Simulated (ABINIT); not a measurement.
PtRh: phonons with PBE

The system is PtRh.

```
Pt Rh
1.0
     1.38197    0.79788    4.50565
    -1.38197    0.79788    4.50565
     0.00000   -1.59576    4.50565
Pt Rh
1 1
Cartesian
  0.0000 0.0000 0.0000
  0.0000 0.0000 6.7585
```

The cell comes from a database or a generator and needn't be the stable form of this composition.

The cell isn't the ideal one: cell relaxed at zero pressure by an earlier run.

```json
{
 "Program": "ABINIT 10.8.3 (patched build)",
 "Task": "phonons",
 "Functional": "PBE",
 "Potentials or basis": "JTH PAW PBE v2.0",
 "Cutoff": "435 eV",
 "k mesh": "12 × 12 × 12",
 "Occupations": "fermi-dirac, width 0.136 eV",
 "Spin": "no spin polarisation",
 "Cutoff smearing ecutsm (Ha)": "0.5",
 "Stop of the response cycle (tolvrs)": "1e-08",
 "Acoustic sum rule (asr)": "1",
 "Fine-grid cutoff": "870.764 eV"
}
```

The pressure is 0.4 GPa and the band gap on the k mesh is none (metal or under the smearing width).

Stress tensor (GPa, compression positive):
```
 0.69  0.00  0.00
 0.00  0.69  0.00
 0.00  0.00 -0.06
```

It took 46 min on 1 thread of Arm Neoverse V1, on a shared host, peak memory 0.96 GiB.

Caveat: some modes are imaginary. Spin-orbit coupling is left out, which matters for the levels of Pt.
